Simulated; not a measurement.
## What DFT gives for Te$_{2}$AuI

```
CELL_PARAMETERS angstrom
4.08599 0.00000 0.00000
0.00000 12.67200 0.00000
0.00000 0.00000 4.77605
ATOMIC_POSITIONS crystal
Te 0.50000 0.08158 0.19745
Te 0.50000 0.41842 0.19745
Te 0.50000 0.91842 0.80255
Te 0.50000 0.58158 0.80255
Au 0.00000 0.00000 0.50000
Au 0.00000 0.50000 0.50000
I 0.00000 0.25000 0.73103
I 0.00000 0.75000 0.26897
```

Method: PBE, no spin polarisation; PAW, plane waves to 420 eV, 8×3×7 Γ-centred mesh, fermi-dirac occupations (width 0.1 eV), atoms fixed.

(1) Which atom feels the largest force, and which way?

(2) What does the stress say?

(3) How is the charge shared?

(4) What do density and ELF say about some of the short contacts?

(5) What is the formation energy?

(6) What happens at the Fermi level?

Origin: a database entry at a rescaled volume.

Answers

(1) The largest is on Te1 (and as large on other atoms): 0.19 eV/Å, components (0.00, 0.17, -0.08). It makes 125° with the line to a nearest neighbour, Au5 at 2.71 Å.

(2) The pressure is 1.9 GPa (compression positive), so with the atoms held at these fractions the cell would first expand.

(3) Bader charges in e: Te +0.33, Au -0.26, I -0.41. In the mean Te gives up most and I takes most.

(4) Te–Au at 2.71 Å: least valence density 0.47 e/Å³ and ELF 0.50 there. Te–Te at 2.80 Å: least valence density 0.45 e/Å³ and ELF 0.70 there. I–Au at 3.35 Å: least valence density 0.14 e/Å³ and ELF 0.14 there. Both are smooth PAW fields, read partly inside the augmentation spheres.

(5) -0.10 eV an atom against the elements' usual phases (free molecules for gases, crystals otherwise, with no correction for O₂ or N₂), so it is bound against them; other compounds may still compete. Relaxing would lower it.

(6) It is a metal, with about 0.58 states/eV a cell as the mean within 0.25 eV of the Fermi level, mostly Te p (65 %) and I p (18 %).

The run behind this (8 atoms in its input) needed 2.3 min on one thread (processor not recorded). The program was a development build.
